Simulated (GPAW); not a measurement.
# ZnO (zincite) (P6_3mc) in GPAW: settings compared

The runs below take ZnO (zincite) through relaxation of cell and atoms, with SCAN, TPSS+D3.

All numbers are computed with GPAW 26.7.0; they aren't measurements. Logs are shortened: lines on timing, memory, paths and dates and some standing lists are left out, and cuts for length are marked. The log counts tension as positive stress, the text compression.

## 1. Starting point

The structure is hexagonal, space group P6_3mc (No. 186). The conventional cell has a = 3.249 Å, b = 3.249 Å, c = 5.206 Å, α = 90.00°, β = 90.00°, γ = 120.00°. Zn (site symmetry 3m) has 4 O at 1.97 to 1.98 Å as nearest neighbours. O (site symmetry 3m) is surrounded by 4 Zn at 1.97 to 1.98 Å.

## 2. Relaxation of cell and atoms, SCAN

run.py reads:

```python
from ase.filters import FrechetCellFilter
from ase.io import read, write
from ase.optimize import BFGS
from gpaw import GPAW, PW

atoms = read('ZnO.cif')

calc = GPAW(mode=PW(800),
            xc='MGGA_X_SCAN+MGGA_C_SCAN',
            kpts={'size': (6, 6, 3), 'gamma': True},
            occupations={'name': 'fermi-dirac', 'width': 0.05},
            nbands=31,
            convergence={'density': 1e-06, 'energy': 1e-06, 'eigenstates': 1e-10},
            maxiter=150,
            txt='gpaw.txt')
atoms.calc = calc
opt = BFGS(FrechetCellFilter(atoms), trajectory='relax.traj', logfile='-')
done = opt.run(fmax=0.02, steps=40)
calc.write('gs.gpw')
write('result.traj', atoms)
print('Converged:', done)
print('Cell:', atoms.cell.cellpar().round(4))
print('Volume:', round(atoms.get_volume(), 4))
print(atoms.get_scaled_positions().round(5))
```

ZnO.cif reads:

```cif
data_ZnO
_cell_length_a 3.24930800
_cell_length_b 3.24930800
_cell_length_c 5.20570900
_cell_angle_alpha 90.00000000
_cell_angle_beta 90.00000000
_cell_angle_gamma 120.00000000
_space_group_name_H-M_alt 'P6_3mc'
_space_group_name_Hall 'P 6c -2c'
_space_group_IT_number 186
loop_
_space_group_symop_operation_xyz
'x,y,z'
'x-y,x,z+1/2'
'-y,x-y,z'
'-x,-y,z+1/2'
'-x+y,-x,z'
'y,-x+y,z+1/2'
'y,x,z+1/2'
'x,x-y,z'
'x-y,-y,z+1/2'
'-y,-x,z'
'-x,-x+y,z+1/2'
'-x+y,y,z'
loop_
_atom_site_label
_atom_site_type_symbol
_atom_site_symmetry_multiplicity
_atom_site_Wyckoff_symbol
_atom_site_fract_x
_atom_site_fract_y
_atom_site_fract_z
_atom_site_occupancy
Zn1 Zn 2 b 0.6666666667 0.3333333333 0.0000000000 1
O1 O 2 b 0.3333333333 0.6666666667 0.8790100000 1
```

Potentials or basis: GPAW PAW data sets (gpaw-data 1.2.1), pw.

Command:

```sh
$ OMP_NUM_THREADS=1 python run.py
```

gpaw.txt:

```text
__  _  _
 | _ |_)|_||  |
 |__||  | ||/\| - 26.7.0

Input parameters:
  mode=PW(ecut=800.0),
  convergence={'density': 1e-06, 'energy': 1e-06, 'eigenstates': 1e-10},
  kpts=MonkhorstPack(size=(6, 6, 3), gamma=True),
  maxiter=150,
  nbands=31,
  occupations=Occupations(name='fermi-dirac', width=0.05),
  xc=XC(name='MGGA_X_SCAN+MGGA_C_SCAN')

Diagonalizing LCAO Hamiltonian
Converting LCAO to pw mode

        O

        Zn

           O

           Zn

Atoms  # Å, Bohr magnetons
|   | symbol |         x |        y |        z |    initial magnetic moments |
|---|--------|-----------|----------|----------|-----------------------------|
| 0 |     Zn |  1.624654 | 0.937994 | 0.000000 | ( 0.0000,  0.0000,  0.0000) |
| 1 |     Zn |  0.000000 | 1.875989 | 2.602854 | ( 0.0000,  0.0000,  0.0000) |
| 2 |      O | -0.000000 | 1.875989 | 4.575870 | ( 0.0000,  0.0000,  0.0000) |
| 3 |      O |  1.624654 | 0.937994 | 1.973016 | ( 0.0000,  0.0000,  0.0000) |

Unit cell  # Å
| periodic |         x |        y |        z |  lengths |     angles |
|----------|-----------|----------|----------|----------|------------|
|      yes |  3.249308 | 0.000000 | 0.000000 | 3.249308 |  90.000000 |
|      yes | -1.624654 | 2.813983 | 0.000000 | 3.249308 |  90.000000 |
|      yes |  0.000000 | 0.000000 | 5.205709 | 5.205709 | 120.000000 |

Number of symmetries: 6
Symmetry operations  # r_c * U_cc + t_c -> r_c
|   | kind |            matrix            |
|---|------|------------------------------|
| 0 |  σ   |  1, 1, 0,  0,-1, 0,  0, 0, 1 |
| 1 |  E   |  1, 0, 0,  0, 1, 0,  0, 0, 1 |
| 2 |  C3  |  0, 1, 0, -1,-1, 0,  0, 0, 1 |
| 3 |  σ   |  0,-1, 0, -1, 0, 0,  0, 0, 1 |
| 4 |  σ   | -1, 0, 0,  1, 1, 0,  0, 0, 1 |
| 5 |  C3  | -1,-1, 0,  1, 0, 0,  0, 0, 1 |
[... 217 lines left out ...]
           O

           Zn

Atoms  # Å, Bohr magnetons
|   | symbol |         x |        y |         z |    initial magnetic moments |
|---|--------|-----------|----------|-----------|-----------------------------|
| 0 |     Zn |  1.623507 | 0.937332 | -0.000980 | ( 0.0000,  0.0000,  0.0000) |
| 1 |     Zn |  0.000000 | 1.874664 |  2.601236 | ( 0.0000,  0.0000,  0.0000) |
| 2 |      O | -0.000000 | 1.874664 |  4.576183 | ( 0.0000,  0.0000,  0.0000) |
| 3 |      O |  1.623507 | 0.937332 |  1.973861 | ( 0.0000,  0.0000,  0.0000) |

Unit cell  # Å
| periodic |         x |         y |         z |  lengths |     angles |
|----------|-----------|-----------|-----------|----------|------------|
|      yes |  3.247013 |  0.000000 |  0.000000 | 3.247013 |  90.000000 |
|      yes | -1.623507 |  2.811996 | -0.000000 | 3.247013 |  90.000000 |
|      yes |  0.000000 | -0.000000 |  5.204440 | 5.204440 | 120.000000 |
[... 205 lines left out ...]
Gap: 1.166 eV
Transition (v -> c):
  (s=0, k=0, n=17, [0.00, 0.00, 0.00]) -> (s=0, k=0, n=18, [0.00, 0.00, 0.00])
No difference between direct/indirect transitions

Stress tensor  # eV/Ang^3
|         x |         y |        z |
|-----------|-----------|----------|
|  0.014490 | -0.000000 | 0.000000 |
| -0.000000 |  0.014490 | 0.000000 |
|  0.000000 |  0.000000 | 0.005601 |

Forces  # eV/Ang
|        x |        y |        z |
|----------|----------|----------|
|  0.00000 |  0.00000 | -0.04887 |  # Zn   0
|  0.00000 |  0.00000 | -0.04885 |  # Zn   1
| -0.00000 |  0.00000 |  0.09064 |  # O    2
|  0.00000 | -0.00000 |  0.08627 |  # O    3
[... 7 lines left out ...]
           O

           Zn

Atoms  # Å, Bohr magnetons
|   | symbol |         x |        y |         z |    initial magnetic moments |
|---|--------|-----------|----------|-----------|-----------------------------|
| 0 |     Zn |  1.615718 | 0.932835 | -0.006457 | ( 0.0000,  0.0000,  0.0000) |
| 1 |     Zn |  0.000000 | 1.865670 |  2.590941 | ( 0.0000,  0.0000,  0.0000) |
| 2 |      O | -0.000000 | 1.865670 |  4.577802 | ( 0.0000,  0.0000,  0.0000) |
| 3 |      O |  1.615718 | 0.932835 |  1.979808 | ( 0.0000,  0.0000,  0.0000) |

Unit cell  # Å
| periodic |         x |         y |         z |  lengths |     angles |
|----------|-----------|-----------|-----------|----------|------------|
|      yes |  3.231435 | -0.000000 | -0.000000 | 3.231435 |  90.000000 |
|      yes | -1.615718 |  2.798505 | -0.000000 | 3.231435 |  90.000000 |
|      yes | -0.000000 | -0.000000 |  5.194801 | 5.194801 | 120.000000 |
[... 209 lines left out ...]
Stress tensor  # eV/Ang^3
|         x |         y |         z |
|-----------|-----------|-----------|
| -0.000519 |  0.000000 |  0.000000 |
|  0.000000 | -0.000519 | -0.000000 |
|  0.000000 |  0.000000 |  0.003874 |

Forces  # eV/Ang
|        x |        y |       z |
|----------|----------|---------|
|  0.00000 |  0.00000 | 0.07776 |  # Zn   0
|  0.00000 |  0.00000 | 0.07853 |  # Zn   1
|  0.00000 |  0.00000 | 0.02908 |  # O    2
| -0.00000 | -0.00000 | 0.04342 |  # O    3

Interpolating wave functions to new cell

        O

        Zn

           O

           Zn

Atoms  # Å, Bohr magnetons
|   | symbol |         x |        y |         z |    initial magnetic moments |
|---|--------|-----------|----------|-----------|-----------------------------|
| 0 |     Zn |  1.615589 | 0.932761 | -0.005498 | ( 0.0000,  0.0000,  0.0000) |
| 1 |     Zn |  0.000000 | 1.865522 |  2.591401 | ( 0.0000,  0.0000,  0.0000) |
| 2 |      O | -0.000000 | 1.865522 |  4.577519 | ( 0.0000,  0.0000,  0.0000) |
| 3 |      O |  1.615589 | 0.932761 |  1.980222 | ( 0.0000,  0.0000,  0.0000) |

Unit cell  # Å
| periodic |         x |         y |         z |  lengths |     angles |
|----------|-----------|-----------|-----------|----------|------------|
|      yes |  3.231179 |  0.000000 | -0.000000 | 3.231179 |  90.000000 |
|      yes | -1.615589 |  2.798283 | -0.000000 | 3.231179 |  90.000000 |
|      yes | -0.000000 | -0.000000 |  5.193783 | 5.193783 | 120.000000 |
[... 210 lines left out ...]
Stress tensor  # eV/Ang^3
|         x |         y |         z |
|-----------|-----------|-----------|
| -0.000731 |  0.000000 |  0.000000 |
|  0.000000 | -0.000731 | -0.000000 |
|  0.000000 |  0.000000 |  0.003352 |

Forces  # eV/Ang
|        x |        y |       z |
|----------|----------|---------|
|  0.00000 |  0.00000 | 0.07555 |  # Zn   0
| -0.00000 |  0.00000 | 0.07555 |  # Zn   1
| -0.00000 |  0.00000 | 0.03441 |  # O    2
|  0.00000 | -0.00000 | 0.04704 |  # O    3

Interpolating wave functions to new cell

        O

        Zn
           O
[... 1716 lines left out ...]
Gap: 1.186 eV
Transition (v -> c):
  (s=0, k=0, n=17, [0.00, 0.00, 0.00]) -> (s=0, k=0, n=18, [0.00, 0.00, 0.00])
No difference between direct/indirect transitions

Stress tensor  # eV/Ang^3
|        x |        y |         z |
|----------|----------|-----------|
| 0.001677 | 0.000000 |  0.000000 |
| 0.000000 | 0.001677 |  0.000000 |
| 0.000000 | 0.000000 | -0.000920 |

Forces  # eV/Ang
|        x |        y |        z |
|----------|----------|----------|
| -0.00000 | -0.00000 |  0.00974 |  # Zn   0
|  0.00000 | -0.00000 |  0.01166 |  # Zn   1
| -0.00000 |  0.00000 | -0.02245 |  # O    2
|  0.00000 |  0.00000 | -0.00682 |  # O    3
[... 479 lines left out ...]
Gap: 1.183 eV
Transition (v -> c):
  (s=0, k=0, n=17, [0.00, 0.00, 0.00]) -> (s=0, k=0, n=18, [0.00, 0.00, 0.00])
No difference between direct/indirect transitions

Stress tensor  # eV/Ang^3
|         x |         y |        z |
|-----------|-----------|----------|
|  0.001629 | -0.000000 | 0.000000 |
| -0.000000 |  0.001629 | 0.000000 |
|  0.000000 |  0.000000 | 0.000269 |

Forces  # eV/Ang
|        x |        y |        z |
|----------|----------|----------|
|  0.00000 | -0.00000 |  0.01780 |  # Zn   0
| -0.00000 |  0.00000 | -0.00059 |  # Zn   1
|  0.00000 | -0.00000 |  0.01134 |  # O    2
| -0.00000 |  0.00000 | -0.03563 |  # O    3
[... 230 lines left out ...]
Gap: 1.183 eV
Transition (v -> c):
  (s=0, k=0, n=17, [0.00, 0.00, 0.00]) -> (s=0, k=0, n=18, [0.00, 0.00, 0.00])
No difference between direct/indirect transitions

Stress tensor  # eV/Ang^3
|        x |         y |        z |
|----------|-----------|----------|
| 0.000895 | -0.000000 | 0.000000 |
| 0.000000 |  0.000895 | 0.000000 |
| 0.000000 |  0.000000 | 0.000328 |

Forces  # eV/Ang
|       x |        y |        z |
|---------|----------|----------|
| 0.00000 | -0.00000 |  0.01725 |  # Zn   0
| 0.00000 |  0.00000 | -0.00326 |  # Zn   1
| 0.00000 | -0.00000 |  0.02375 |  # O    2
| 0.00000 |  0.00000 | -0.03979 |  # O    3

Interpolating wave functions to new cell

        O

        Zn
[... 225 lines left out ...]
Gap: 1.182 eV
Transition (v -> c):
  (s=0, k=0, n=17, [0.00, 0.00, 0.00]) -> (s=0, k=0, n=18, [0.00, 0.00, 0.00])
No difference between direct/indirect transitions

Stress tensor  # eV/Ang^3
|         x |         y |        z |
|-----------|-----------|----------|
|  0.000087 | -0.000000 | 0.000000 |
| -0.000000 |  0.000087 | 0.000000 |
|  0.000000 |  0.000000 | 0.000119 |

Forces  # eV/Ang
|        x |        y |        z |
|----------|----------|----------|
| -0.00000 | -0.00000 |  0.01066 |  # Zn   0
| -0.00000 |  0.00000 | -0.00185 |  # Zn   1
| -0.00000 | -0.00000 |  0.02210 |  # O    2
|  0.00000 |  0.00000 | -0.02967 |  # O    3
[... 242 lines left out ...]
Forces  # eV/Ang
|        x |        y |        z |
|----------|----------|----------|
|  0.00000 | -0.00000 |  0.00212 |  # Zn   0
| -0.00000 | -0.00000 |  0.00133 |  # Zn   1
|  0.00000 | -0.00000 |  0.00968 |  # O    2
| -0.00000 |  0.00000 | -0.01199 |  # O    3

# Writing to gs.gpw (mode='')
```

It took 37 min on 1 thread of Arm Neoverse V1, shared host; peak memory 1.3 GiB.

What came out:

```
Free energy                            : -44.3610 eV
Relaxed volume                         : 11.73 Å³/atom
Relaxed cell                           : a = 3.226 Å, b = 3.226 Å, c = 5.204 Å, α = 90.00°, β = 90.00°, γ = 120.00°
Space group after relaxing (to 0.05 Å) : P6_3mc (No. 186)
Energy gained by relaxing              : 2.5 meV/atom
Ionic steps                            : 16
Pressure after relaxing                : 0.0 GPa
Largest force after relaxing           : 0.012 eV/Å
Band gap on the k mesh                 : 1.18 eV, direct
```

Forces on the atoms (eV/Å):
```
Zn   0.000  0.000  0.002
Zn   0.000  0.000  0.001
O    0.000  0.000  0.010
O    0.000  0.000 -0.012
```

Step by step:
| step | energy change (eV) | largest force (eV/Å) | pressure (GPa) | volume (Å³) |
| --- | --- | --- | --- | --- |
| 1 | 0.0000 | 0.1000 | -2.08 | 47.60 |
| 2 | -0.0014 | 0.0906 | -1.85 | 47.52 |
| 3 | -0.0058 | 0.0785 | -0.15 | 46.98 |
| 4 | -0.0060 | 0.0756 | -0.10 | 46.96 |
| 5 | 0.0010 | 0.1243 | 2.59 | 46.17 |
| 6 | -0.0088 | 0.0783 | 0.37 | 46.80 |
| 7 | -0.0090 | 0.0507 | 0.42 | 46.79 |
| 8 | -0.0093 | 0.0146 | 0.30 | 46.82 |
| 9 | -0.0094 | 0.0284 | 0.09 | 46.89 |
| 10 | -0.0095 | 0.0297 | -0.03 | 46.92 |
| 11 | -0.0096 | 0.0224 | -0.13 | 46.95 |
| 12 | -0.0097 | 0.0222 | -0.19 | 46.97 |
| 13 | -0.0097 | 0.0356 | -0.19 | 46.97 |
| 14 | -0.0098 | 0.0398 | -0.11 | 46.95 |
| 15 | -0.0098 | 0.0297 | -0.02 | 46.92 |
| 16 | -0.0099 | 0.0120 | 0.03 | 46.91 |

Final structure:
```xyz
4
Lattice="3.2260 0.0000 0.0000 -1.6130 2.7938 0.0000 0.0000 0.0000 5.2044" Properties=species:S:1:pos:R:3 pbc="T T T"
Zn    1.6130    0.9313    0.0316
Zn    0.0000    1.8625    2.6332
O     0.0000    1.8625    4.6062
O     1.6130    0.9313    2.0063
```

Levels at points of the mesh, in eV from the valence-band top:
```csv
k point,band 15,band 16,band 17,band 18,band 19,band 20,band 21,band 22
"(0.00, 0.00, 0.00)",-0.83,-0.11,0.00,0.00,1.18,5.84,8.79,13.71
"(0.50, 0.50, 0.00)",-2.90,-2.36,-1.33,-0.88,6.40,7.32,8.04,9.31
```

Caveat: the k mesh is coarse; the real-space grid changes only in steps as the cell moves; the PAW data sets were made with another functional, which shifts forces and pressure a little.

## 3. Relaxation of cell and atoms, TPSS+D3

run.py reads:

```python
from ase.calculators.mixing import SumCalculator
from ase.filters import FrechetCellFilter
from ase.io import read, write
from ase.optimize import LBFGS
from dftd3.ase import DFTD3
from gpaw import GPAW, PW

atoms = read('ZnO.cif')

calc = GPAW(mode=PW(800),
            xc='MGGA_X_TPSS+MGGA_C_TPSS',
            kpts={'size': (6, 6, 3), 'gamma': True},
            occupations={'name': 'fermi-dirac', 'width': 0.05},
            nbands=31,
            convergence={'density': 1e-05, 'energy': 1e-05},
            eigensolver='davidson',
            maxiter=150,
            txt='gpaw.txt')
atoms.calc = SumCalculator([calc, DFTD3(method='tpss', damping='d3zero')])
opt = LBFGS(FrechetCellFilter(atoms), trajectory='relax.traj', logfile='-')
done = opt.run(fmax=0.02, steps=100)
calc.write('gs.gpw')
write('result.traj', atoms)
print('Converged:', done)
print('Cell:', atoms.cell.cellpar().round(4))
print('Volume:', round(atoms.get_volume(), 4))
print(atoms.get_scaled_positions().round(5))
```

ZnO.cif is that of step 2.

Potentials or basis: GPAW PAW data sets (gpaw-data 1.2.1), pw.

Command:

```sh
$ OMP_NUM_THREADS=1 python run.py
```

It took 4.7 min on 1 thread of Intel Xeon 6975P-C (Granite Rapids), shared host; peak memory 0.64 GiB.

The run converged. Its results:

| Property | Result |
| --- | --- |
| Free energy | -38.7184 eV |
| Relaxed volume | 12.02 Å³/atom |
| Relaxed cell | a = 3.258 Å, b = 3.258 Å, c = 5.232 Å, α = 90.00°, β = 90.00°, γ = 120.00° |
| Space group after relaxing (to 0.05 Å) | P6_3mc (No. 186) |
| Energy gained by relaxing | 0.8 meV/atom |
| Ionic steps | 5 |
| Pressure after relaxing | 0.0 GPa |
| Largest force after relaxing | 0.018 eV/Å |
| Band gap on the k mesh | 0.69 eV, direct |
| Dispersion energy per atom | -0.278 eV |

Forces in eV/Å, atoms in the order of the input:
```
Zn   0.000  0.000  0.017
Zn   0.000  0.000  0.017
O    0.000  0.000 -0.018
O    0.000  0.000 -0.017
```

The path:
```tsv
step	energy change (eV)	largest force (eV/Å)	pressure (GPa)	volume (Å³)
1	0.0000	0.0745	1.47	47.60
2	-0.0008	0.0549	1.30	47.65
3	-0.0030	0.0272	0.45	47.94
4	-0.0031	0.0285	0.32	47.99
5	-0.0034	0.0175	0.02	48.10
```

Final structure:
```
CELL_PARAMETERS angstrom
3.25799 0.00000 0.00000
-1.62899 2.82150 0.00000
0.00000 0.00000 5.23209
ATOMIC_POSITIONS crystal
Zn 0.66667 0.33333 0.99910
Zn 0.33333 0.66667 0.49912
O 0.33333 0.66667 0.87994
O 0.66667 0.33333 0.37988
```

Levels at points of the mesh, in eV from the valence-band top:
```csv
k point,band 15,band 16,band 17,band 18,band 19,band 20,band 21,band 22
"(0.00, 0.00, 0.00)",-0.79,-0.10,0.00,0.00,0.69,5.22,8.21,13.01
"(0.50, 0.50, 0.00)",-2.79,-2.27,-1.27,-0.85,5.78,6.84,7.59,8.56
```

Caveat: the k mesh is coarse; the real-space grid changes only in steps as the cell moves; the PAW data sets were made with another functional, which shifts forces and pressure a little.
